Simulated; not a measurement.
A 4-atom cell of CuCl started from a crystallographic database, relaxed with r2SCAN in a plane-wave code. The symmetry is P6_3mc (No. 186, hexagonal); a = 3.764 Å, c = 6.267 Å in the conventional setting, 19.22 Å³ an atom. Cu has 4 Cl at 2.30–2.33 Å; Cl has 4 Cu at 2.30–2.33 Å.

The axes x, y and z are those of this cell:
```
CELL_PARAMETERS angstrom
3.76368 0.00000 0.00000
-1.88184 3.25944 0.00000
0.00000 0.00000 6.26716
ATOMIC_POSITIONS crystal
Cu 0.33333 0.66667 0.00904
Cu 0.66667 0.33333 0.50904
Cl 0.33333 0.66667 0.37596
Cl 0.66667 0.33333 0.87596
```

Unstrained: The PBE gap is direct at Γ: 0.635 eV. With r2SCAN the gap is 1.012 eV and direct, at Γ. With HSE06 the gap is 2.453 eV and direct, at Γ. Meshes: PBE 12×12×4, r2SCAN 12×12×4, HSE06 6×6×4. Strains are changes of length per length. After each strain the atoms were relaxed again with r2SCAN in this cell and within any symmetry left, so distortions that break it or need a larger cell weren't tested; points keep the names that they have in the unstrained zone. No spin polarisation and no zero-point or thermal motion.

Q: Apply uniaxial -3.03 % along x, other directions held. How far does the gap move, against the unstrained cell?

A: PBE: the gap goes from 0.635 to 0.705 eV (+0.070 eV); with r2SCAN the top three valence levels at Γ, grouped 2+1 from the top over 46 meV, become 1+1+1 over 26 meV. r2SCAN: the gap goes from 1.012 to 1.088 eV (+0.076 eV). HSE06: the gap goes from 2.453 to 2.501 eV (+0.048 eV). The r2SCAN energy rises by 3.7 meV an atom.

Q: Apply epitaxial +3.73 % in the xy plane, free normal strain -3.79 %. How far does the gap move, against the unstrained cell?

A: PBE: the gap goes from 0.635 to 0.562 eV (-0.073 eV). r2SCAN: the gap goes from 1.012 to 0.928 eV (-0.084 eV). HSE06: the gap goes from 2.453 to 2.402 eV (-0.051 eV). The r2SCAN energy rises by 11.3 meV an atom.

Q: Apply uniaxial +3.71 % along z, other directions held. How far does the gap move, against the unstrained cell?

A: PBE: the gap goes from 0.635 to 0.579 eV (-0.056 eV); with r2SCAN the top three valence levels at Γ, grouped 2+1 from the top over 46 meV, become 2+1 over 11 meV. r2SCAN: the gap goes from 1.012 to 0.948 eV (-0.064 eV). HSE06: the gap goes from 2.453 to 2.404 eV (-0.049 eV). The r2SCAN energy rises by 6.9 meV an atom.

Q: Estimate what isotropic +3.0 % on every length does to the gap.

A: PBE: the gap goes from 0.635 to 0.473 eV (-0.162 eV). r2SCAN: the gap goes from 1.012 to 0.834 eV (-0.178 eV). HSE06: the gap goes from 2.453 to 2.347 eV (-0.106 eV). The r2SCAN energy rises by 24.5 meV an atom.

The meshes of the hybrids are coarse, so their gaps aren't converged to the digits shown.

The splittings at Γ are without spin-orbit coupling, which regroups them where it is of like size.

Wall times with 4 atoms in the input: PBE single point (5 runs), 4.2 to 9.3 s each; r2SCAN single point (5 runs), 8.4 to 19 s each; HSE06 single point (5 runs), 73 to 95 s each. They ran on 4 threads of Arm Neoverse V1. Launch command: `dft run input.yaml --threads 4 --pin off --max-ram 4608MiB --backend cpu --events-out ev --progress --plain --runs-dir out`. This isn't a like-for-like benchmark. The hosts were shared with other jobs. The program was a development build.
